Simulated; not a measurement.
**IrO2: relaxation of cell and atoms with PBEsol+D4**

Crystal: IrO2.

```
Ir O
1.0
     4.90337    0.00000    0.00000
     0.00000    4.90337    0.00000
     0.00000    0.00000    4.90337
Ir O
4 8
Direct
  0.00000 0.00000 0.00000
  0.00000 0.50000 0.50000
  0.50000 0.00000 0.50000
  0.50000 0.50000 0.00000
  0.34987 0.34987 0.34987
  0.65013 0.84987 0.15013
  0.15013 0.65013 0.84987
  0.84987 0.15013 0.65013
  0.65013 0.65013 0.65013
  0.34987 0.15013 0.84987
  0.84987 0.34987 0.15013
  0.15013 0.84987 0.34987
```

Measurements of this composition are mostly on another form, of space group No. 136.

```json
{
  "Program": "unnamed code",
  "Task": "relaxation of cell and atoms",
  "Functional": "PBEsol",
  "Dispersion": "D4",
  "Potentials or basis": "built-in PAW",
  "Cutoff": "420 eV (not typed: the program's choice for these potentials)",
  "k mesh": "6 × 6 × 6",
  "Occupations": "fermi-dirac, width 0.05 eV",
  "Spin": "no spin polarisation"
}
```

```yaml
Relaxed_volume: 9.49 Å³/atom
Relaxed_cell: a = 4.848 Å, b = 4.848 Å, c = 4.848 Å, α = 90.00°, β = 90.00°, γ = 90.00°
Space_group_after_relaxing_to_0.05_Å: Pa-3 (No. 205)
Energy_gained_by_relaxing: 11.7 meV/atom
Ionic_steps: 6
Pressure_after_relaxing: 0.0 GPa
Band_gap_on_the_k_mesh: none (metal or under the smearing width)
```

Step by step:
```csv
step,energy change (eV),largest force (eV/Å),volume (Å³)
1,0.0000,0.0846,117.89
2,-0.1594,0.0243,113.85
3,-0.1590,0.0023,114.03
4,-0.1402,0.0021,114.03
5,-0.1409,0.0002,113.93
6,-0.1405,0.0002,113.93
```

Final structure:
```yaml
crystal:
  lattice:
    - [4.84784, 0.00000, 0.00000]
    - [0.00000, 4.84784, 0.00000]
    - [0.00000, 0.00000, 4.84784]
  atoms:
    - { symbol: Ir, position: [0.00000, 0.00000, 0.00000] }
    - { symbol: Ir, position: [0.00000, 0.50000, 0.50000] }
    - { symbol: Ir, position: [0.50000, 0.00000, 0.50000] }
    - { symbol: Ir, position: [0.50000, 0.50000, 0.00000] }
    - { symbol: O, position: [0.34961, 0.34961, 0.34961] }
    - { symbol: O, position: [0.65039, 0.84961, 0.15039] }
    - { symbol: O, position: [0.15039, 0.65039, 0.84961] }
    - { symbol: O, position: [0.84961, 0.15039, 0.65039] }
    - { symbol: O, position: [0.65039, 0.65039, 0.65039] }
    - { symbol: O, position: [0.34961, 0.15039, 0.84961] }
    - { symbol: O, position: [0.84961, 0.34961, 0.15039] }
    - { symbol: O, position: [0.15039, 0.84961, 0.34961] }
```

Levels at points of the mesh, in eV from the Fermi level:
```tsv
k point	band 56	band 57	band 58	band 59	band 60	band 61
(0.00, 0.00, 0.00)	-1.98	-1.33	0.17	0.17	0.17	1.31
(0.00, 0.00, -0.50)	-1.01	-0.36	-0.36	-0.24	-0.24	2.51
(0.00, -0.50, -0.50)	-1.20	-0.06	-0.06	-0.06	-0.06	2.74
(-0.50, -0.50, -0.50)	-2.00	0.67	0.67	0.67	0.67	1.81
```

Wall time 20 s on 4 threads of Arm Neoverse V2 (shared host), peak memory 0.52 GiB.

Caveat: the plane-wave basis is chosen anew once the cell has moved, so the energies of steps on either side of that aren't comparable; the pressure holds a Pulay correction of +0.9 GPa for the finite cutoff; pairwise dispersion overbinds metals, which lowers pressure and volume; the PAW data sets come from PBE, with cores solved anew for the run's functional, which leaves a small shift of forces and pressure. The run has no spin-orbit coupling, so splittings on Ir are missing.
